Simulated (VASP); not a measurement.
A run of VASP 6.6.1 is set up as follows.

File INCAR:

```
PREC = Accurate
ENCUT = 520
EDIFF = 1E-6
ISMEAR = 0
SIGMA = 0.025
LREAL = F
LASPH = T
NELM = 100
ALGO = Normal
ISIF = 2
LWAVE = F
LCHARG = F
GGA = PE
```

File KPOINTS:

```
regular mesh
0
Gamma
  8 8 8
```

POSCAR

```
YSb
1.0
    0.0000000000      3.0950000000      3.0950000000
    3.0950000000      0.0000000000      3.0950000000
    3.0950000000      3.0950000000      0.0000000000
Sb Y
1 1
Direct
    0.0000000000      0.0000000000      0.0000000000
    0.5000000000      0.5000000000      0.5000000000
```

Potentials or basis: VASP PAW PBE potentials, release 64 (Sb, Y_sv).

Command:

```console
$ cat potpaw_PBE.64/Sb/POTCAR potpaw_PBE.64/Y_sv/POTCAR > POTCAR
$ mpirun -np 1 vasp_std > vasp.out
```

Task: Estimate the band gap on the k mesh.

Result: None (metal or under the smearing width).

Task: Estimate the pressure.

Result: 0.5 GPa.

The run has no spin-orbit coupling, so splittings on Sb are missing.

Cost: the PBE single point behind this (2 atoms in its input) took 13 s (wall time) on one MPI rank of Intel Xeon 6975P-C (Granite Rapids). The host was shared with other jobs.
